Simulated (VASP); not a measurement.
CaSe, 2 atoms in the cell. It takes space group R3m (No. 160, trigonal). Conventional cell: a = 4.781 Å, b = 4.781 Å, c = 10.892 Å, α = 90.00°, β = 90.00°, γ = 120.00°. Around Ca (site symmetry 3m) lie 4 Se at 2.72 to 2.91 Å. Se (site symmetry 3m) is surrounded by 4 Ca at 2.72 to 2.91 Å. The cell comes from a database or a generator and needn't be the stable form of this composition.

| Property | Result |
| --- | --- |
| Program | VASP 6.6.1 |
| Task | single point |
| Functional | PBE |
| Potentials or basis | VASP PAW PBE potentials, release 64 (Ca_sv, Se) |
| Cutoff | 520 eV |
| k mesh | 8 × 8 × 8 |
| Occupations | gaussian, width 0.05 eV |
| Spin | no spin polarisation |
| Dipole correction | no |
| Further INCAR settings | ALGO = Fast; EDIFF = 1e-06; NBANDS = 15 |

Potentials or basis: VASP PAW PBE potentials, release 64 (Ca_sv, Se).

Launch:

```console
$ cat potpaw_PBE.64/Ca_sv/POTCAR potpaw_PBE.64/Se/POTCAR > POTCAR
$ mpirun -np 1 vasp_std > vasp.out
```

Hardware: 1 thread of Intel(R) Xeon(R) 6975P-C (Granite Rapids), with other jobs on the host.

Problem. How long does it take, and how much memory?

Solution. Run time: 40 s on 1 thread of Intel(R) Xeon(R) 6975P-C (Granite Rapids) (shared host), peak memory 0.24 GiB. Counts: scf iterations 17, k points 65.
